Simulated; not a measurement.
Crystal: HfN.

```xyz
2
Lattice="0.0000 2.2560 2.2560 2.2560 0.0000 2.2560 2.2560 2.2560 0.0000" Properties=species:S:1:pos:R:3 pbc="T T T"
Hf    0.0000    0.0000    0.0000
N     2.2560    2.2560    2.2560
```

Base run:

- Program: an electronic-structure code
- Functional: PBEsol
- Potentials or basis: all-electron LAPW, scalar-relativistic
- Cutoff: 343 eV (chosen from the basis error)
- Basis error allowed: 0.001 eV/atom
- k mesh: 10 × 10 × 10
- Occupations: fermi-dirac, width 0.05 eV
- Spin: no spin polarisation

Its results: pressure -1.9 GPa.

**Question.** After a change of settings the same cell gave: pressure 6.7 GPa. Which change was it?
A. functional from PBEsol to PBE
B. functional from PBEsol to r2SCAN
C. functional from PBEsol to LDA

**Answer.** A.

PBE binds less tightly than PBEsol, so the same cell stands under more pressure.

Timing: 4 timed runs behind this (inputs of 2 atoms) needed 11 to 22 s of wall time each, on one thread of various Arm Neoverse and Intel Xeon processors. The hosts were shared, so the times are rough. The program was a development build.
